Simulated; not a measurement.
# Computed properties of ZnCu

```
Zn Cu
1.0
     2.92055    0.00000    0.00000
     0.00000    2.92055    0.00000
     0.00000    0.00000    2.92055
Zn Cu
1 1
Cartesian
  1.4603 1.4603 1.4603
  0.0000 0.0000 0.0000
```

Atoms are numbered in the order listed.

The cell is the one relaxed in the Materials Project (mp-987), not relaxed further here; entries there can be hypothetical.

All numbers are computed: DFT, r2SCAN, all-electron LAPW, scalar-relativistic; DFT, r2SCAN, PAW with the program's default frozen-core files, scalar-relativistic.

For LAPW: a Γ-centred 12×12×12 k mesh, Fermi–Dirac smearing of 0.05 eV, basis error target 1 meV/atom, no spin polarisation. PAW takes a cutoff of 500 eV at this cell (files made with PBE, cores remade for this functional). The runs share mesh, smearing and spin set-up. Values come from LAPW unless marked.

- Pressure at this cell: -0.13 GPa
- Band gap: none: with an odd electron count and no spin polarisation the bands can't all be full, a metal in this set-up (spin order or a larger cell could open a gap)
- Density of states at the Fermi level (0.2 eV bin): 0.50 states/eV per cell
- Löwdin charges (with 0.71 e of the cell spilling out of the atomic basis, so their sizes and signs hang on that basis): Zn1 0.78, Cu2 -0.07 e
- Bader charges (from the PAW run): Zn1 +0.17, Cu2 -0.17 e
- Volume per atom: 12.46 Å³

Of two timed runs behind this (inputs of 2 atoms), the shorter took 15 s of wall time and the longer 16 s, on one thread (processor not recorded). The program was a development build.
